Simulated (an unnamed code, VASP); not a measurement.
# One calculation of RbH, two programs

```
Rb H
1.0
     0.00000    2.55625    2.55625
     2.55625    0.00000    2.55625
     2.55625    2.55625    0.00000
Rb H
1 1
Direct
  0.00000 0.00000 0.00000
  0.50000 0.50000 0.50000
```

Alike in both runs: functional PBE; k mesh 8 × 8 × 8; occupations gaussian, width 0.02 eV; no spin polarisation.

The unnamed code relaxed the structure, and its values are those at the end. VASP's run is a single point on that final structure, the one shown.

|  | VASP | unnamed code |
| --- | --- | --- |
| version | VASP 6.6.1 | unnamed code |
| potentials or method | VASP PAW PBE potentials, release 64 (Rb_sv, H) | scalar-relativistic, plane waves, PAW |
| plane-wave cutoff (eV) | 520 | 420 |
| valence electrons in the cell | 10 | 10 |

The unnamed code gave:

| Quantity | Value |
| --- | --- |
| gap on the k mesh at the Fermi level (eV) | 2.15 |
| least direct gap on the mesh (eV) | 2.15 |
| pressure (GPa) | 15.0 |

Task: Which values does VASP return?

Result: gap on the k mesh at the Fermi level (eV): 2.14; least direct gap on the mesh (eV): 2.14; pressure (GPa): 15.1.

With one functional, cell and mesh, what is left measures potentials, basis and numerics.

Caveats: so large a pressure means that the cell lies far from this level's equilibrium, or that cutoff or potentials fall short (VASP). A k mesh can miss the band edges. PBE gaps usually lie below the measured ones, often by a third to a half.

How long it took:

- unnamed code: 2.1 s of wall time on 1 thread (processor not recorded), started by `dft run input.yaml --threads 1 --pin off --max-ram 1331MiB --backend cpu --events-out ev --progress --plain --runs-dir out`.

Each time is that of a single run on a shared host, so it is rough. The unnamed code's time covers its whole relaxation, of 5 steps. The unnamed code was a development build.
